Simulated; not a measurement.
BaMg2Sb2 (started from an entry of an open crystallographic database) at its r2SCAN geometry, run at 2 levels of theory. No spin polarisation and no zero-point or thermal motion.

The PBE0 input:
```yaml
crystal:
  lattice:
    - [4.7904226743, 0.0, 0.0]
    - [-2.3952113371, 4.1486277308, 0.0]
    - [0.0, 0.0, 8.1913059074]
  atoms:
    - { symbol: Ba, position: [0.0, 0.0, 0.0] }
    - { symbol: Mg, position: [0.3333333333, 0.6666666667, 0.6231053311] }
    - { symbol: Mg, position: [0.6666666667, 0.3333333333, 0.3768946689] }
    - { symbol: Sb, position: [0.3333333333, 0.6666666667, 0.2692448011] }
    - { symbol: Sb, position: [0.6666666667, 0.3333333333, 0.7307551989] }
kpoints:
  mp_grid: { grid: [6, 6, 2] }
  band_path:
    path:
      - [0.0, 0.0, 0.0]
      - [0.5, 0.0, 0.0]
      - [0.3333333333, 0.3333333333, 0.0]
      - [0.0, 0.0, 0.5]
      - [0.5, 0.0, 0.5]
      - [0.3333333333, 0.3333333333, 0.5]
      - [0.0, 0.5, 0.0]
    npoints: 1
hamiltonian:
  xc: pbe0
scf:
  occupations: { method: fixed }
  n_extra_bands: 5
output:
  forces: true
  stress: true
  eigenvalues: true
```

Main results, then, where recorded, the levels near the gap in eV from the Fermi energy (columns number the bands from 0), one row a point of the path (Γ, M, K, A, L, H, M):
```
Crystal: 5 atoms, lattice volume = 162.791 Å³
Symmetry: 12 space group operations
Space group: P-3m1 (ITA 164)
```
```
Basis set: ecut = 420 eV, 3135 PW (Γ)
k-points: 14 of 72
SCF 1 stopped early in 4 iterations: F = -22770.065863 eV  dr2 = 6.88e-5
Exchange kernel: α = 0.2500, full range, Wigner–Seitz truncation, v(0) = 17333.4565 eV·Å³, q-mesh 6×6×2
SCF 2 stopped early in 7 iterations: F = -22782.236533 eV  dr2 = 6.35e-6
hybrid outer 1: dexx = +1.952e-2 eV, tail = 1.19e-4 eV
SCF 3 converged in 6 iterations: F = -22782.236293 eV  dr2 = 9.93e-10
hybrid outer 2: dexx = +2.831e-6 eV, tail = 4.70e-8 eV, Δε = 2.35e-3 eV, ΔF = 7.15e-4 eV/Å
Free energy (F): -22782.236293 eV
Fermi energy:    6.127554 eV
--- Forces (eV/Å), atoms counted from 1 ---
  atom   1  Ba      0.00000      0.00000      0.00000
  atom   2  Mg      0.00000      0.00000      0.01412
  atom   3  Mg      0.00000      0.00000    -0.01412
  atom   4  Sb      0.00000      0.00000    -0.01859
  atom   5  Sb      0.00000      0.00000      0.01859
--- Stress (GPa, compression-positive) ---
       -0.169557       0.000000       0.000000
        0.000000      -0.169557       0.000000
        0.000000       0.000000      -0.249058
  P = ⅓ Tr σ = -0.1961 GPa (-1.961 kbar)
```
```tsv
band_26	band_27	band_28	band_29	band_30	band_31	band_32
-1.039	-0.101	0.000	0.000	2.734	2.749	3.423
-1.787	-1.661	-1.473	-1.100	1.979	3.981	4.247
-3.051	-1.475	-1.475	-1.443	3.858	4.382	4.382
-0.637	-0.637	-0.585	-0.585	2.666	3.548	3.816
-1.994	-1.793	-0.712	-0.629	2.254	2.873	3.861
-2.588	-2.162	-1.436	-1.436	3.304	3.304	4.895
-1.787	-1.661	-1.473	-1.100	1.979	3.981	4.247
```

With PBE0 the valence top lies at Γ and the conduction bottom at M, 1.98 eV higher; the smallest vertical gap, at Γ, is 2.73 eV.

Hartree-Fock. Against the first input these blocks differ (the band path and keys that only write files left aside):
```yaml
hamiltonian:
  xc: hf
```

```
Basis set: ecut = 420 eV, 3135 PW (Γ)
k-points: 14 of 72
SCF 1 stopped early in 5 iterations: F = -22512.826979 eV  dr2 = 9.64e-6
Exchange kernel: α = 1.0000, full range, Wigner–Seitz truncation, v(0) = 17333.4565 eV·Å³, q-mesh 6×6×2
SCF 2 stopped early in 6 iterations: F = -22562.616049 eV  dr2 = 1.44e-4
hybrid outer 1: dexx = +9.471e-1 eV, tail = 2.46e-2 eV
SCF 3 stopped early in 5 iterations: F = -22562.598618 eV  dr2 = 1.43e-7
hybrid outer 2: dexx = +7.482e-4 eV, tail = 1.47e-4 eV, Δε = 4.22e-2 eV, ΔF = 8.49e-2 eV/Å
SCF 4 converged in 6 iterations: F = -22562.598564 eV  dr2 = 1.26e-10
hybrid outer 3: dexx = +3.650e-6 eV, tail = 5.25e-7 eV, Δε = 2.13e-3 eV, ΔF = 1.05e-3 eV/Å
SCF 5 converged in 4 iterations: F = -22562.598564 eV  dr2 = 1.11e-10
hybrid outer 4: dexx = +2.143e-8 eV, tail = 4.31e-9 eV, Δε = 1.78e-4 eV, ΔF = 1.07e-4 eV/Å
Free energy (F): -22562.598564 eV
Fermi energy:    5.204070 eV
--- Forces (eV/Å), atoms counted from 1 ---
  atom   1  Ba      0.00000      0.00000      0.00000
  atom   2  Mg      0.00000      0.00000      0.02667
  atom   3  Mg      0.00000      0.00000    -0.02667
  atom   4  Sb      0.00000      0.00000      0.23994
  atom   5  Sb      0.00000      0.00000    -0.23994
--- Stress (GPa, compression-positive) ---
        3.261709       0.000000       0.000000
        0.000000       3.261709       0.000000
        0.000000       0.000000       3.541962
  P = ⅓ Tr σ = 3.3551 GPa (33.551 kbar)
```
```tsv
band_26	band_27	band_28	band_29	band_30	band_31	band_32
-1.266	-0.144	0.000	0.000	7.050	7.257	7.900
-2.290	-1.960	-1.857	-1.307	5.968	8.387	8.641
-3.749	-1.837	-1.830	-1.830	8.002	8.940	8.940
-0.735	-0.735	-0.703	-0.703	6.997	7.957	8.229
-2.457	-2.215	-0.942	-0.823	6.371	6.949	8.396
-3.193	-2.629	-1.766	-1.766	7.596	7.596	9.139
-2.290	-1.960	-1.857	-1.307	5.968	8.387	8.641
```

The Hartree-Fock gap is indirect, 5.97 eV (Γ to M), below the direct gap of 7.05 eV at Γ. The mean pressure at these positions is +3.4 GPa, compression counted positive. The stress of a hybrid is loosely converged here.

Totals of different functionals can't be compared.

Spin-orbit coupling is left out, which matters wherever the heavy atoms make up the band edges.

The meshes of the hybrids are coarse, so their gaps aren't converged to the digits shown.

Cost: 5 timed runs behind this (inputs of 5 atoms) took 6.4 to 44 s of wall time each (median 18 s), on 2 threads of AMD EPYC 7R13 (Zen 3), plus one NVIDIA H100 GPU for 2 of the runs. For example: PBE band structure, 6.4 s on 2 threads; PBE relaxation, 12 s on 2 threads; r2SCAN relaxation, 18 s on 2 threads; PBE0 single point, 44 s on one NVIDIA H100 GPU, with 2 threads. Each time covers all that its run computed. The hosts were shared, and the program was a development build.
